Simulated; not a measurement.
Runs of the program on TaCo3. It takes space group Pm-3m (No. 221, cubic). Conventional cell: a = 3.670 Å, b = 3.670 Å, c = 3.670 Å, α = 90.00°, β = 90.00°, γ = 90.00°. Around Ta (site symmetry m-3m) lie 12 Co at 2.60 Å. Co (site symmetry 4/mmm) is surrounded by 4 Ta at 2.60 Å and 8 Co at 2.60 Å.

```csv
level,cutoff (eV),gap on the mesh (eV),pressure (GPa),moment (μB)
HSE06,420,none,-5.0,1.94
r2SCAN,500,none,-10.0,1.93
PBE0,420,none,-4.8,1.94
PBEsol,420,none,(a),(b)
r2SCAN0,500,none,-5.0,1.94
```

Alike in all rows: task projected density of states; potentials or basis built-in PAW; spin collinear, ferromagnetic start; cell as given; k mesh 4 × 4 × 4; smearing fermi-dirac 0.05 eV; the mesh is coarse, so values aren't converged.

Q: Estimate the missing entries.

A: (a) -15.0; (b) 1.17.

Caveats: all runs use coarse meshes; the PAW data sets come from PBE, with cores solved anew for the run's functional, which leaves a small shift of forces and pressure; the density of states is complete only up to the lowest level of the last band computed; the magnetic or orbital state may not be the lowest (some runs); the thresholds are loose for stress (some runs).

A k mesh can miss the band edges, and the runs leave out spin-orbit coupling on Ta.

A gap of «none» marks a metal or a gap under the smearing width.

Run times: 5 timed runs behind this (inputs of 4 atoms) took 5.6 s to 2 min of wall time each (median 57 s), on 2 threads of Arm Neoverse V1. Launch command: `dft run input.yaml --threads 2 --pin off --max-ram 5632MiB --backend cpu --events-out ev --progress --plain --runs-dir out`. The hosts were shared, so the times are rough. The program was a development build.
